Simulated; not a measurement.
Input and command of a plane-wave DFT calculation:

```yaml
crystal:
  lattice:
    - [0.0, 3.54729, 3.711855]
    - [3.54729, 0.0, 3.711855]
    - [3.54729, 3.54729, 0.0]
  atoms:
    - { symbol: Na, position: [0.25, 0.25, 0.25] }
    - { symbol: Na, position: [0.75, 0.75, 0.75] }
    - { symbol: Te, position: [0.0, 0.0, 0.0] }
basis:
  ecutwfc: 500
kpoints:
  mp_grid: { grid: [6, 6, 6] }
hamiltonian:
  xc: r2scan
scf:
  occupations: { method: gaussian, width: 0.05 }
output:
  forces: true
  stress: true
  eigenvalues: true
```

```bash
dft run input.yaml --threads 1 --pin off --max-ram 2560MiB --backend cpu --events-out ev --progress --plain --runs-dir out
```

Processor: Oxide Virtual Turin-like Processor (Zen 5), 1 thread, on a host shared with other jobs.

Task: Estimate time, memory and problem size.

Result: About 8.7 s on 1 thread of Oxide Virtual Turin-like Processor (Zen 5), on a shared host, peak memory 0.7 GiB. It solves 21 bands at 30 k points (the mesh reduced by symmetry) with about 2357 plane waves, in 6 SCF iterations.
